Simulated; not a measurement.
Runs of the program on Pt. Symmetry: Fm-3m, No. 225, cubic system. Conventional cell: a = 3.922 Å, b = 3.922 Å, c = 3.922 Å, α = 90.00°, β = 90.00°, γ = 90.00°. Around Pt (site symmetry m-3m) lie 12 Pt at 2.77 Å.

```tsv
task	level	cutoff (eV)	pressure (GPa)	V0 of scaled cells (Å³/atom)	B0 (GPa)
band structure	r2SCAN	270	(b)	-	-
equation of state	LDA	-	-	14.77	306
equation of state	r2SCAN	-	-	15.31	(a)
band structure	LDA	270	-6.0	-	-
band structure	PBEsol	270	-0.6	-	-
```

Alike in all rows: potentials or basis all-electron LAPW, scalar-relativistic; no spin polarisation; cell as given; k mesh 12 × 12 × 12; smearing fermi-dirac 0.05 eV; basis error allowed 0.001 eV/atom.

**Question.** Estimate the missing entries.

**Answer.** (a) 271; (b) 4.2.

Runs at the PBE level aren't shown here.

Time and hardware: 5 timed runs behind this needed 12 s to 2.5 min of wall time each (median 16 s), on one thread of Arm Neoverse N1 or Arm Neoverse V1. The hosts were shared, so the times are rough. The program was a development build.
